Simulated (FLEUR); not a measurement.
# CrB2 under changes of volume

One of the cells (7.817 Å³/atom); the others are scaled copies at fixed shape and fractional positions:

```xyz
3
Lattice="2.9700 0.0000 0.0000 -1.4850 2.5721 0.0000 0.0000 0.0000 3.0700" Properties=species:S:1:pos:R:3 pbc="T T T"
Cr    0.0000    0.0000    0.0000
B     1.4850    0.8574    1.5350
B     0.0000    1.7147    1.5350
```

| Item | Value |
| --- | --- |
| Program | FLEUR MaX-R8.1 (later development tree) |
| Functional | PBE |
| Potentials or basis | all-electron |
| Basis | FLAPW |
| Kmax | 4.79 1/bohr |
| k mesh | 10 × 10 × 9 |
| Occupations | fermi-dirac, width 0.05 eV |
| Spin | collinear spin, ferromagnetic start |
| Starting moments | [3.001, 0.0, 0.0] μB |

```tsv
volume (Å³/atom)	energy over the lowest point (meV/atom)	moment (μB per cell)
7.348	12.26	0.94
7.505	3.26	1.04
7.661	0.00	1.15
7.817	?	?
7.974	8.36	1.34
8.130	19.15	1.47
8.286	32.56	1.63
```

Problem. What does the run at 7.817 Å³/atom give?

Solution. Energy over the lowest point 1.87 meV/atom; moment 1.25 μB per cell.

Worked out: A Birch-Murnaghan fit of order 3 (a polynomial in V^(-2/3)) to the other rows has its minimum at 7.67 Å³/atom with B0 = V·E''(V) = 256 GPa and B' = 5.8 at fixed shape and positions, which overstates the stiffness. It gives 2.02 meV/atom at 7.817 Å³/atom, against the run's 1.87. A parabola through the other rows of the moment, of slope 0.713 μB per Å³/atom there, gives 1.24 μB, against the run's 1.25.

Energies are extrapolated to zero smearing.

Caveats: a cell with one magnetic atom can't hold antiferromagnetic order, which such compounds often take.

Run times: 7 timed runs behind this (PBE equation of state; inputs of 3 atoms) needed 2.2 to 2.5 min of wall time each (median 2.3 min), on one thread of Arm Neoverse V2. Launch command: `inpgen -f crystal.txt -profile fastHighL; fleur_MPI`. The hosts were shared, so the times are rough.
